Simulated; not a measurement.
Bi2Se3 (Paraguanajuatite):

```
Bi Se
1.0
     2.07150    1.19598    9.54533
    -2.07150    1.19598    9.54533
     0.00000   -2.39196    9.54533
Bi Se
2 3
Direct
  0.59920 0.59920 0.59920
  0.40080 0.40080 0.40080
  0.78830 0.78830 0.78830
  0.21170 0.21170 0.21170
  0.00000 0.00000 0.00000
```

Base run:

| Item | Value |
| --- | --- |
| Program | unnamed code |
| Functional | r2SCAN |
| Potentials or basis | all-electron LAPW, scalar-relativistic |
| Cutoff | 207 eV (chosen from the basis error) |
| Basis error allowed | 0.002 eV/atom |
| k mesh | 8 × 8 × 8 |
| Occupations | fermi-dirac, width 0.05 eV |
| Spin | no spin polarisation |

Its results: band gap on the k mesh 0.49 eV, direct; pressure 1.4 GPa; largest force 0.079 eV/Å.

Task: After a change of settings the same cell gave: band gap on the k mesh 0.29 eV, direct; pressure 4.2 GPa; largest force 0.161 eV/Å. Which change was it?
A. functional from r2SCAN to LDA
B. functional from r2SCAN to PBEsol
C. functional from r2SCAN to RPBE
D. functional from r2SCAN to BLYP

Result: C.

r2SCAN gives the wider gap, since meta-GGAs in the generalised Kohn-Sham scheme recover part of the derivative discontinuity.

Caveats: spin-orbit coupling is left out, which as a rule narrows the gap of such compounds by several tenths of an eV.

Timing: 7 timed runs behind this (inputs of 5 atoms) took 31 to 60 s of wall time each (median 33 s), on 4 threads of AMD EPYC 7R43 (Zen 3). Of these: RPBE band structure, 32 s; BLYP band structure, 32 s; PBE single point, 33 s; r2SCAN band structure, 37 s; PBEsol band structure, 43 s; LDA band structure, 60 s. Each time covers all that its run computed. The hosts were shared with other jobs. The program was a development build.
